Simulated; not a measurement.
Clean, relaxed (111) surface of CdTe, space group F-43m (No. 216) (top face towards +c; held atoms: 1, 2, 3, 4, 5, 6, 7, 8):

```
CELL_PARAMETERS angstrom
9.21587 0.00000 0.00000
-4.60793 7.98118 0.00000
0.00000 0.00000 20.70295
ATOMIC_POSITIONS crystal
Te 0.50000 0.00000 0.38642
Te 0.50000 0.50000 0.38642
Te 0.00000 0.00000 0.38642
Te 0.00000 0.50000 0.38642
Cd 0.16667 0.83333 0.43185
Cd 0.16667 0.33333 0.43185
Cd 0.66667 0.83333 0.43185
Cd 0.66667 0.33333 0.43185
Te 0.66667 0.83333 0.57845
Te 0.66667 0.33333 0.57845
Te 0.16667 0.83333 0.57845
Te 0.16667 0.33333 0.57845
Cd 0.33333 0.66667 0.60278
Cd 0.33333 0.16667 0.60278
Cd 0.83333 0.66667 0.60278
Cd 0.83333 0.16667 0.60278
```

These are results of an electronic-structure code, DFT PBE+D3(BJ), scalar-relativistic, plane waves, PAW, not measurements. Plane waves to 420 eV, a k mesh through Γ of 2×2×1 on the computed 26-atom cell and Gaussian smearing (0.05 eV); no spin polarisation. The cell repeats along c with a dipole correction in the vacuum.

CH4 is put on the top face, two molecules per 73.6 Å², and relaxed from 2 starts; the cell is lengthened along c to keep the vacuum. E_ads is per molecule, from the clean relaxed slab and the free relaxed molecule; negative means bound; no zero-point or thermal terms, forces under 0.04 eV/Å, and the free molecule is spin-polarised where open-shell. Heights count from the highest slab atom. Δp counts per cell along +c.

| start | E_ads (eV) | molecule | lowest atom's height (Å) | shortest contact | Δp (e·Å) |
| --- | --- | --- | --- | --- | --- |
| upright, lowest atom H over a hollow Te-Te-Te site | -0.73 | whole | 2.55 | H–Te 3.32 Å | -0.659 |
| flat, lowest atom H over a top Cd site | -0.85 | whole | 2.65 | H–Te 3.34 Å | -0.951 |

Each end is the local minimum that its start leads to. This ideal cut of an insulator has dangling bonds and is metallic here; real surfaces reconstruct or are passivated, and bind more weakly.

Wall times, where recorded: PBE+D3(BJ) cell relaxation (2 atoms), 6.5 s; PBE+D3(BJ) single point (3 runs, 10 to 26 atoms), 2.7 to 19 s each; PBE+D3(BJ) relaxation (3 runs, 16 to 26 atoms), 42 s to 12 min each. They ran on 4 threads of Arm Neoverse V2 or Intel Xeon Platinum 8488C (Sapphire Rapids). Launch command: `dft run input.yaml --threads 4 --pin off --max-ram 10240MiB --backend cpu --events-out ev --progress --plain --runs-dir out`. Each time covers all that its run computed. The hosts were shared, and the program was a development build.
